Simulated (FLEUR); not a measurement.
# HgSe (F-43m) in FLEUR: notebook, part 2 of 2

FLEUR MaX-R8.1 (later development tree).

## 5. Equation of state, LDA, 28.07 Å³/atom

Changes to inp.xml since step 4:

```diff
@@ -24,3 +24,3 @@
       <xi:include xmlns:xi="http://www.w3.org/2001/XInclude" href="sym.xml"> </xi:include>
-      <bulkLattice scale="0.9864848297">
+      <bulkLattice scale="1.0000000000">
          <bravaisMatrix>
```

Command:

```console
> inpgen -f crystal.txt -profile fastHighL
> # inp.xml edited to the form shown
> fleur_MPI
```

It converged, with:

```
Free energy                                           : -600778.9104 eV
Band gap on the k mesh                                : none (metal or under the smearing width)
Valence electrons inside the program's atomic spheres : Hg 17.40; Se 13.97 (radii Hg 2.23, Se 2.23 bohr)
```

## 6. Equation of state, LDA, 29.19 Å³/atom (volume scaled by 1.04)

Changes to inp.xml since step 5:

```diff
@@ -24,3 +24,3 @@
       <xi:include xmlns:xi="http://www.w3.org/2001/XInclude" href="sym.xml"> </xi:include>
-      <bulkLattice scale="1.0000000000">
+      <bulkLattice scale="1.0131594038">
          <bravaisMatrix>
```

Potentials or basis: all-electron, FLAPW.

Command:

```console
> inpgen -f crystal.txt -profile fastHighL
> # inp.xml edited to the form shown
> fleur_MPI
```

It converged, with:

```yaml
Free_energy: -600778.8899 eV
Band_gap_on_the_k_mesh: none (metal or under the smearing width)
Valence_electrons_inside_the_program's_atomic_spheres: Hg 17.39; Se 13.94 (radii Hg 2.23, Se 2.23 bohr)
```

## 7. Equation of state, LDA, 29.75 Å³/atom (volume scaled by 1.06)

Changes to inp.xml since step 6:

```diff
@@ -24,3 +24,3 @@
       <xi:include xmlns:xi="http://www.w3.org/2001/XInclude" href="sym.xml"> </xi:include>
-      <bulkLattice scale="1.0131594038">
+      <bulkLattice scale="1.0196128224">
          <bravaisMatrix>
```

Command:

```console
> inpgen -f crystal.txt -profile fastHighL
> # inp.xml edited to the form shown
> fleur_MPI
```

The run converged. Its results:

| Property | Result |
| --- | --- |
| Free energy | -600778.8705 eV |
| Band gap on the k mesh | none (metal or under the smearing width) |
| Valence electrons inside the program's atomic spheres | Hg 17.38; Se 13.93 (radii Hg 2.23, Se 2.23 bohr) |

## 8. Equation of state, LDA

This step only gathers the single runs of the series.

Results:

```
Equilibrium volume                      : 27.86 Å³/atom
Bulk modulus                            : 58 GPa
Pressure derivative of the bulk modulus : 5.4 (rough: it moves with the points fitted)
```

Energy against volume, from the lowest point:
```tsv
volume (Å³/atom)	energy (meV/atom)
26.383	15.75
26.944	5.72
28.067	0.00
29.189	10.25
29.751	19.95
```

The run has no spin-orbit coupling, so splittings on Hg are missing. LDA usually gives volumes a few per cent too small.

## 9. Comparison with measurements

Step 8. A measured bulk modulus of HgSe is 51.6 GPa (quoted in “The pseudo-binary mercury chalcogenide alloy HgSe0.7S0.3 at high pressure: a mechanism of the zinc blende/cinnabar reconstructive phase transition”, 2002, arxiv:cond-mat/0209548); the calculated 58 GPa misses it by +12.6 %. The fit is for a static lattice scaled at fixed shape and fixed fractional positions.
